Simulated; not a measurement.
# TaAl3: do energies and stresses tell the same story?

Computed with DFT PBEsol, scalar-relativistic, plane waves, PAW.

Settings: cutoff 420 eV, Γ-centred mesh 16×16×16 on the computed 4-atom cell, Gaussian smearing of 0.10 eV; no spin polarisation.

Relaxed cell: I4/mmm, a = 3.829 Å, b = 3.829 Å, c = 8.503 Å, α = 90.00°, β = 90.00°, γ = 90.00°, 4 atoms in the primitive cell.

Energies at zero smearing and pressures from the stress tensor, at volumes with shape and atoms relaxed:
```tsv
V (Å³/atom)	E − E(first) (meV/atom)	P (GPa)
13.714	0.00	22.85
14.181	-56.05	15.77
14.649	-92.94	9.69
15.116	-113.37	4.46
15.584	-119.65	-0.03
16.052	-113.77	-3.89
16.519	-97.45	-7.20
17.142	-61.97	-10.88
```

Problem. Check P = −dE/dV between neighbouring volumes, and get the bulk modulus from the pressures alone.

Solution. With 1 eV/Å³ = 160.2 GPa:
```csv
middle V (Å³/atom),−ΔE/ΔV (GPa),mean P (GPa)
13.948,19.209,19.308
14.415,12.642,12.727
14.883,7.000,7.073
15.350,2.152,2.217
15.818,-2.015,-1.956
16.285,-5.594,-5.541
16.831,-9.119,-9.040
```

The two differ by 0.10 GPa at most. The mean of two end pressures misses the average over a step by about ΔV² P″/12, up to 0.09 GPa here; with that taken off 0.01 GPa remains. Around V = 15.584 Å³/atom, the two neighbours give B = −V ΔP/ΔV = 15.584 × 8.35 / 0.935 = 139.1 GPa, against B0 = 138.6 GPa from the Birch–Murnaghan fit of the energies.

Spin–orbit coupling is left out, which can shift energies with elements as heavy as these.

Wall times with 4 atoms in the input, where recorded: PBEsol fixed-volume relaxation (7 runs), 41 s to 1.8 min each; PBEsol cell relaxation, 95 s; PBEsol single point, 2.5 min. They ran on one thread of Arm Neoverse V1. Launch command: `dft run input.yaml --threads 1 --pin off --max-ram 2560MiB --backend cpu --events-out ev --progress --plain --runs-dir out`. Each time covers all that its run computed. The hosts were shared with other jobs. The program was a development build.
